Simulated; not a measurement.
Varying the input for AlPt3

All trials start from this input:

```yaml
crystal:
  lattice:
    - [3.88993174, 0.0, 0.0]
    - [0.0, 3.88993174, 0.0]
    - [0.0, 0.0, 3.88993174]
  atoms:
    - { symbol: Al, position: [0.0, 0.0, 0.0] }
    - { symbol: Pt, position: [0.0, 0.5, 0.5] }
    - { symbol: Pt, position: [0.5, 0.5, 0.0] }
    - { symbol: Pt, position: [0.5, 0.0, 0.5] }
basis:
  ecutwfc: 420
kpoints:
  mp_grid: { grid: [4, 4, 4] }
hamiltonian:
  xc: pbe
scf:
  occupations: { method: gaussian, width: 0.1 }
output:
  forces: true
  stress: true
  eigenvalues: true
```

Command:

```bash
dft run input.yaml --threads 1 --pin off --max-ram 1331MiB --backend cpu --events-out ev --progress --plain --runs-dir out
```

The run converges in 6 SCF iterations on 10 irreducible k-points: pressure 5.56 GPa, no gap.

The inputs are trials, many of them unsound on purpose. Their numbers show the effect of the settings and aren't properties of the material. Each trial's input is given as a difference from the reference's; energies are extrapolated to zero smearing where there is one, and pressure is positive in compression.

Problem. Trial 1:

```diff
 basis:
-  ecutwfc: 420
+  ecutwfc: "20 Ha"
+  ecutrho_ratio: 8
+  xc_grid: 4
 kpoints:
-  mp_grid: { grid: [4, 4, 4] }
+  mp_grid: { grid: [2, 2, 2] }
 hamiltonian:
-  xc: pbe
+  xc: revpbe
 scf:
-  occupations: { method: gaussian, width: 0.1 }
+  occupations: { method: tetrahedron_uncorrected }
+  eigensolver: { mixed_precision: false }
+  max_iter: 90
```

How does this run end?

Solution. The run converges in 7 SCF iterations on 4 irreducible k-points: pressure 4.74 GPa, no gap. It warns that the printed bands weren't solved further after the SCF.

Problem. Trial 2:

```diff
 crystal:
+  symmetry: { detect: true }
 kpoints:
-  mp_grid: { grid: [4, 4, 4] }
+  mp_grid: { grid: [2, 2, 2] }
 scf:
-  occupations: { method: gaussian, width: 0.1 }
+  occupations: { method: gaussian, width: "0.02 Ry" }
+  mixing: { beta: 0.079 }
+  max_iter: 66
```

What does the program give?

Solution. The run converges in 8 SCF iterations on 4 irreducible k-points: energy 37.4 meV per atom below the reference, pressure 1.42 GPa, no gap.

Wall-clock times with 4 atoms in the input: PBE single point (2 runs), 3.3 to 4.4 s each; revPBE single point, 7.1 s. They ran on one thread (processor not recorded). This isn't a like-for-like benchmark. The program was a development build.
